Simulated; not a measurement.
# YSi (CrB type): a single-point run

Wanted: a converged single-point run for YSi (CrB type), and a check of what comes out. The structure is shown as the input types it.

Computed with an electronic-structure code (DFT PBE, scalar-relativistic, plane waves, PAW, unless a step's input says otherwise).

1 further run of the same task is left out (it didn't finish).

**What is known from experiment.**

The structural and Fermi-surface data come from a crystal pulled by the Czochralski method from a melt slightly rich in silicon [1]. The room-temperature cell edges, refined by the Rietveld method from X-ray diffraction of crushed crystal, are 4.260 Å (a), 10.530 Å (b) and 3.830 Å (c), with Y and Si both on 4c sites [1]. This is the standard setting of Cmcm, with b the long axis. Thermal expansion makes these lengths larger than those of a static lattice, on average by roughly 0.1–0.2 %; zero-point motion adds a smaller expansion.

De Haas–van Alphen oscillations in the magnetization at 2 K show a pocket, α, for fields along all three principal axes, with frequencies of 21 T along [100], 36 T along [010] and 34 T along [001] [1]. Two further frequencies, 61 T (β) and 295 T (γ), appear only for the field along [010], which the source takes as a sign of an anisotropic Fermi surface [1]. All these orbits are small: even γ encloses only about 1 % of the area (2π)²/ac. The calculated frequencies will therefore be sensitive to small shifts of the bands or the Fermi level, and to the choice between a room-temperature and a low-temperature cell.

Cyclotron masses were obtained by fitting the thermal damping of the oscillations with the Lifshitz–Kosevich expression. For α they are 0.069 ± 0.001 mₑ with the field along [100] and 0.096 ± 0.004 mₑ along [001]; along [010], β has 0.097 ± 0.002 mₑ and γ 0.162 ± 0.002 mₑ [1]. Electron–phonon coupling by itself raises such masses above the bare band masses, yet the source's calculated masses for α along [100] (0.082 mₑ) and for β (0.162 mₑ) are larger than the measured ones, so the differences between measurement and calculation can't be read simply as that coupling [1].

Sources

[1] "Fermi surface studies of a non-trivial topological compound YSi" (2021, arXiv:2102.04113)

This is context; the session makes no direct comparison.

## 1. Starting point

The structure is orthorhombic, space group Cmcm (No. 63). Conventional cell: a = 4.282 Å, b = 10.572 Å, c = 3.833 Å, α = 90.00°, β = 90.00°, γ = 90.00°. Around Y (site symmetry m2m) lie 7 Si at 2.95 to 3.13 Å. Si (site symmetry m2m) has 2 Si at 2.50 Å and 7 Y at 2.95 to 3.13 Å as nearest neighbours.

As a file:

```
CELL_PARAMETERS angstrom
2.14082 -5.28607 0.00000
2.14082 5.28607 0.00000
0.00000 0.00000 3.83314
ATOMIC_POSITIONS crystal
Y 0.85939 0.14061 0.25000
Y 0.14061 0.85939 0.75000
Si 0.57594 0.42406 0.25000
Si 0.42406 0.57594 0.75000
```

## 2. Running it

File input.yaml:

```yaml
crystal:
  lattice:
    - [2.1408192756, -5.2860695022, 0.0]
    - [2.1408192756, 5.2860695022, 0.0]
    - [0.0, 0.0, 3.8331401313]
  atoms:
    - { symbol: "Y", position: [0.859393591, 0.140606409, 0.25] }
    - { symbol: "Y", position: [0.140606409, 0.859393591, 0.75] }
    - { symbol: Si, position: [0.5759420403, 0.4240579597, 0.25] }
    - { symbol: Si, position: [0.4240579597, 0.5759420403, 0.75] }
basis:
  ecutwfc: 420
  ecutrho_ratio: 4
kpoints:
  mp_grid: { grid: [1, 1, 1] }
hamiltonian:
  xc: pbe
scf:
  occupations: { method: gaussian, width: 0.05 }
  max_iter: 100
output:
  forces: true
  stress: true
```

Started as:

```
dft run input.yaml --threads 2 --pin off --max-ram 2662MiB --backend cpu --events-out ev --progress --plain --runs-dir out
```

Standard output (excerpt; [...] marks lines left out):

```text
Warning: RAYON_NUM_THREADS=2 ignored (pool sized by the plan → 2); use --threads N
[...]
Pseudopotentials: kind: paw
Pseudopotential: Y, paw, valence charge 11, recommended cutoff 420 eV (normal), Y.paw
Pseudopotential: Si, paw, valence charge 4, recommended cutoff 420 eV (normal), Si.paw
Functional definition: PBE
[...]
Crystal: 4 atoms, lattice volume = 86.756 Å³
Basis set: ecut = 420 eV, 1711 PW (Γ), exchange–correlation on 80×80×54 points (8 copies of the dense FFT grid, shifted against one another)
Bands: 19, of which v1, the nominal top of the filled ones, is band 15 counted from 1 (14 counted from 0)
Symmetry: 8 space group operations
Space group: Cmcm (ITA 63), of the structure as read, at distance tolerance 4.4e-5 Å
k-points: 1
[...]
SCF iter   1: F=—  HF=-8967.957731 eV  |F-HF|=—  |Δ(HF+E_count)|=         —  Δρ=4.48e-2  dr2=3.08e0  ethr=1.77e-3  ⟨swp⟩=6.0  Hψ=94  notcnv=0
[...]
SCF iter  12: F=-8967.207670 eV  HF=-8967.207670 eV  |F-HF|=9.51e-10  |Δ(HF+E_count)|=   1.27e-7  Δρ=1.74e-6  dr2=3.27e-9  ethr=3.33e-10  ⟨swp⟩=3.0  Hψ=73  notcnv=0
[...]
SCF converged after 12 iterations
Free energy (F): -8967.207670 eV
[...]
E sigma→0 (E₀):  -8967.185069 eV
Entropy (-TS):   -0.045202 eV (-11.301 meV/atom)
Fermi energy:    10.929122 eV
[...]
--- Forces (eV/Å), atoms counted from 1 ---
  atom   1  Y      0.00000000    -1.81650841    -0.00000000
  atom   2  Y     -0.00000000     1.81650841     0.00000000
  atom   3  Si     0.00000000     5.56725341     0.00000000
  atom   4  Si     0.00000000    -5.56725341    -0.00000000
[...]
--- Stress (GPa, compression-positive) ---
        8.153854      -0.000000       0.000000
       -0.000000      -3.469636      -0.000000
        0.000000      -0.000000       0.950058
  P = ⅓ Tr σ = 1.8781 GPa (18.781 kbar)
```

Run time: 0.43 s. Hardware: 2 threads of Arm Neoverse V2, shared host; peak memory 0.29 GiB.

## 3. Checking the result

This run ends as converged. It gives a largest force of 5.6 eV/Å, which is large; a structure far from rest gives such values too, whatever the setting.

Look at the input: kpoints.mp_grid.grid is [1, 1, 1]. The zone is sampled at a single point, which suits only large cells or molecules.

Run again and compare: set kpoints.mp_grid.grid to [10, 10, 8].

## 4. Second run, to compare

Besides the cure, the input differs in scf.max_iter, kpoints.band_path, scf.n_extra_bands, output requests.

Edit input.yaml of step 2 so:

```diff
@@ -14,3 +14,10 @@
 kpoints:
-  mp_grid: { grid: [1, 1, 1] }
+  mp_grid: { grid: [10, 10, 8] }
+  band_path:
+    path:
+      - [[0.0, 0.0, 0.0], [-0.5, 0.5, 0.0], [-0.29100476, 0.70899524, 0.0]]
+      - [[0.29100476, 0.29100476, 0.0], [0.0, 0.0, 0.0], [0.0, 0.0, 0.5], [0.29100476, 0.29100476, 0.5]]
+      - [[-0.29100476, 0.70899524, 0.5], [-0.5, 0.5, 0.5], [-0.5, 0.5, 0.0]]
+      - [[0.0, 0.0, 0.0], [0.0, 0.5, 0.0], [0.0, 0.5, 0.5], [0.0, 0.0, 0.5], [-0.5, 0.5, 0.5]]
+    npoints: 14
 hamiltonian:
@@ -19,3 +26,3 @@
   occupations: { method: gaussian, width: 0.05 }
-  max_iter: 100
+  n_extra_bands: 15
 output:
@@ -23 +30,9 @@
   stress: true
+  eigenvalues: true
+  populations: true
+  dos: { projected: true, de: 0.02, nscf_kmesh: { grid: [15, 15, 12] } }
+  bader: true
+  write_density: true
+  write_potential: true
+  elf: true
+  volumetric_format: npy
```

Started as:

```
dft run input.yaml --threads 2 --pin off --max-ram 2662MiB --backend cpu --events-out ev --progress --plain --runs-dir out
```

From the output:

```text
[...]
Basis set: ecut = 420 eV, 1711 PW (Γ), exchange–correlation on 80×80×54 points (8 copies of the dense FFT grid, shifted against one another)
[...]
k-points: 155 of 800
[...]
SCF iter   1: F=—  HF=-8972.408909 eV  |F-HF|=—  |Δ(HF+E_count)|=         —  Δρ=2.25e-3  dr2=7.18e-3  ethr=1.77e-3  ⟨swp⟩=5.1  Hψ=21314  notcnv=0  defer=310
preconditioner: auto → Kerker (q_TF=auto, 2.286 Å⁻¹)  [metal: Δε(μ)=0.020 eV  Ē_g=8.594 eV  σ=0.050 eV  W_gap=0.22  n_scr=20 (ndim 8)  ℏωp=14.9 eV  f_vac=0.000  D(μ)=1.66/eV (n_scr^D=8)]
SCF iter   2: F=—  HF=-8972.407685 eV  |F-HF|=—  |Δ(HF+E_count)|=   1.22e-3  Δρ=1.37e-3  dr2=2.68e-3  ethr=2.39e-5  ⟨swp⟩=1.9  Hψ=6821  notcnv=0  defer=907
[...]
SCF iter   5: F=—  HF=-8972.407434 eV  |F-HF|=—  |Δ(HF+E_count)|=   1.81e-6  Δρ=1.63e-5  dr2=4.23e-7  ethr=5.57e-8  ⟨swp⟩=2.3  Hψ=4420  notcnv=0  defer=907
SCF iter   6: F=-8972.407433 eV  HF=-8972.407433 eV  |F-HF|=9.46e-11  |Δ(HF+E_count)|=   6.43e-8  Δρ=2.52e-6  dr2=5.28e-9  ethr=3.33e-10  ⟨swp⟩=12.8  Hψ=31578  notcnv=0
[...]
SCF converged after 6 iterations
Free energy (F): -8972.407433 eV
[...]
E sigma→0 (E₀):  -8972.406331 eV
[...]
Fermi energy:    10.519292 eV
[...]
  P = ⅓ Tr σ = 0.0000 GPa (0.000 kbar)
[...]
```

Wall time 44 s (2 threads of Arm Neoverse V2, shared host); peak memory 0.85 GiB.

The maps below are laid out on this run's own conventional cell (a, b, c = 4.282, 10.572, 3.833 Å).

Density in a lattice plane of the grid's cell (edges 10.57 and 3.83 Å, at 0.000 of the third edge), which holds Y and Si.

Ten even steps from ' ' (0.07 e/Å³) to '@' (3.66 e/Å³):
```
                                      ::##%%==  
                                      ++@@@@##..
                                      ::##%%==  
      ....                              ....    
    ==%%##::                                    
  ..##@@@@++                                    
    ==%%##::                                    
      ....                              ....    
```
Columns run along the first of these edges and rows up along the second, over one cell in 24 and 8 even steps from the bottom left corner. Atoms in the plane (fractional): Y at (0.14, 0.25), Y at (0.86, 0.75), Si at (0.42, 0.25), Si at (0.58, 0.75).

ELF in the same plane.

Ten even steps from ' ' (0.09) to '@' (0.85):
```
  ..        --++++====**%%==--##@@++  %%@@@@@@..
  ----::..--++++--::::==++..++++@@++..@@##++@@==
  ..        --++++====**%%==--##@@++  %%@@@@@@..
    ..++++..  ++%%%%##%%@@%%##%%%%++  ..++++..  
  ..@@@@@@%%  ++@@##--==%%**====++++--        ..
  ==@@++##@@..++@@++++..++==::::--++++--..::----
  ..@@@@@@%%  ++@@##--==%%**====++++--        ..
    ..++++..  ++%%%%##%%@@%%##%%%%++  ..++++..  
```
Columns run along the first of these edges and rows up along the second, over one cell in 24 and 8 even steps from the bottom left corner. Atoms in the plane (fractional): Y at (0.14, 0.25), Y at (0.86, 0.75), Si at (0.42, 0.25), Si at (0.58, 0.75).

Both are smooth fields of the valence electrons: close to the nuclei they are not physical.

The highest ELF values outside the cores: 0.85 beside Si, off the lines to its neighbours, 1.0 Å from Si; 0.79 on the Si–Si line, 1.3 Å from Si; 0.53 between the atoms, 2.3 Å from Y.

```tsv
run	ending	energy change	pressure (GPa)	gap (eV)	force (eV/Å)	cycles	time
first try	converged	+1.30 eV/atom	1.9	0.05	5.57	12	0.43 s
second try	converged	0	0.0	0.00	0.00	6	44 s
```

## 5. Summary of results

| quantity | value |
| --- | --- |
| first try | converged, 12 SCF cycles |
| fault in the input | one k-point |
| second try | converged, 6 SCF cycles |
| energy (zero set by the potentials) | -8972.4074 eV |
| pressure | 0.00 GPa |
| gap on the mesh | none (metal on this mesh) |
| largest force | 0.000 eV/Å |

Both runs converge, but the first lies +1.30 eV/atom from the second; on mending, the pressure goes from 1.9 to 0.0 GPa, the gap on the mesh closes (it was 0.05 eV), the largest force goes from 5.57 to 0.00 eV/Å. The second, on usual settings, is the one to trust of the two, though its own convergence isn't tested here.
